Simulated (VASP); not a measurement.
Runs of VASP 6.6.1 on SnS. It takes space group Fm-3m (No. 225, cubic). The conventional cell has a = 5.800 Å, b = 5.800 Å, c = 5.800 Å, α = 90.00°, β = 90.00°, γ = 90.00°. Sn (site symmetry m-3m) has 6 S at 2.90 Å as nearest neighbours. Around S (site symmetry m-3m) lie 6 Sn at 2.90 Å. Measurements of this composition are mostly on another form, of space group No. 62.

```csv
level,potentials or basis,k mesh,cutoff (eV),gap on the mesh (eV),pressure (GPa),relaxed volume (Å³/atom)
LDA,"VASP PAW LDA potentials, release 64 (Sn_d, S)",10 × 10 × 10,600,(b),0.0,23.10
PBE+D3(BJ),"VASP PAW PBE potentials, release 64 (Sn_d, S)",10 × 10 × 10,600,0.48,0.0,-
PBEsol,"VASP PAW PBE potentials, release 64 (Sn_d, S)",10 × 10 × 10,600,(a),0.0,23.71
PBE,"VASP PAW PBE potentials, release 64 (Sn, S)",5 × 5 × 5,300,-,0.0,24.65
PBE,"VASP PAW PBE potentials, release 64 (Sn_d, S)",10 × 10 × 10,600,0.46,0.0,-
```

Alike in all rows: task relaxation of cell and atoms; no spin polarisation; cell relaxed; smearing gaussian 0.03 eV.

Task: Estimate the missing entries.

Result: (a) 0.50; (b) 0.47.

Caveats: spin-orbit coupling is left out, which moves the levels of the heavy elements (some runs); the relaxation stopped at its first step, so nothing moved (some runs); the PAW data sets were made with another functional, which shifts forces and pressure a little (some runs); the cutoff is under 1.25 times the usual one of these potentials, so pressure, stress and relaxed cells hold a basis-set (Pulay) error (some runs).

A k mesh can miss the band edges, and the runs leave out spin-orbit coupling on Sn.

The runs don't all hold the same shells in valence.

Wall-clock times with 2 atoms in the input: PBE cell relaxation (2 runs), 5.1 to 34 s each; LDA cell relaxation, 30 s; PBE+D3(BJ) cell relaxation, 37 s; PBEsol cell relaxation, 87 s. They ran on one MPI rank of various AMD EPYC and Intel Xeon processors. Launch command: `mpirun -np 1 vasp_std > vasp.out`. The times give a sense of scale, and aren't a controlled comparison. The hosts were shared, so the times are rough.
